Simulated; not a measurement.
Ionic part of the dielectric constant of GaP at 50 GPa, mode by mode

The calculation used DFT PBEsol, scalar-relativistic, plane waves, PAW. Cutoff 420 eV, 10×10×10 k-points (Γ-centred), fixed occupations. No spin polarisation. Phonons by linear response, acoustic sum rule imposed.

It takes space group F-43m (No. 216, cubic). The conventional cell has a = 4.913 Å, b = 4.913 Å, c = 4.913 Å, α = 90.00°, β = 90.00°, γ = 90.00°. Ga (site symmetry -43m) has 4 P at 2.13 Å as nearest neighbours. Around P (site symmetry -43m) lie 4 Ga at 2.13 Å.

The real crystal has changed phase below this pressure. The run warned that the force constants aren't converged on this k mesh, so the frequencies and all that is formed from them are rough. The bands were filled as in an insulator; under compression the gap may have closed between mesh points.

The primitive cell has V = 29.65 Å³ and ε∞,xx = 10.020. Each polar mode adds Δε = (4.92064×10⁷/V)·S/ν² along x, with S its oscillator strength in e²/amu, ν in cm⁻¹ and V in Å³.

Task: From these modes, find each Δε and ε0,xx.
```json
{"ν (cm⁻¹)": "511.6", "S_xx (e²/amu)": "0.1201"}
```

Result:
| ν (cm⁻¹) | Δε |
| --- | --- |
| 511.6 | 0.76 |

The sum is 0.761, so ε0,xx = 10.78; the run's tensor has 10.78.

Task: Where do the longitudinal modes lie for a wave vector along x?

Result: At 531 cm⁻¹. The Lyddane–Sachs–Teller product Π(ν_LO/ν_TO)² = 1.08 matches ε0/ε∞ = 1.08.

Cost: 1 run of about 2 core-minutes, on Intel Xeon Processor @ 2.50GHz (Skylake/Cascade Lake) (shared hosts).

The static dielectric response is overwhelmingly electronic: the lattice adds only 0.76 to an ε∞ of 10.020. This fits a largely covalent tetrahedral semiconductor, in which the polarisable bonding electrons screen strongly while the modest charge transfer between Ga and P gives the optic vibration a limited dipole. The short, compressed bonds probably reduce the ionic part further, since a stiff lattice is displaced less by a static field and the contribution falls as the inverse square of the frequency. The same weak polarity, together with strong electronic screening, keeps the longitudinal mode close to the transverse one.

With two atoms per primitive cell, symmetry and the masses fix the optic displacement pattern. Errors in the force constants therefore reach Δε through the frequency, not through the oscillator strength, and have little leverage on the total ε0. The Lyddane–Sachs–Teller agreement shows that the mode sum and the longitudinal frequency are mutually consistent, but it is no independent test of either, because both rest on the same force constants, effective charges and electronic screening.
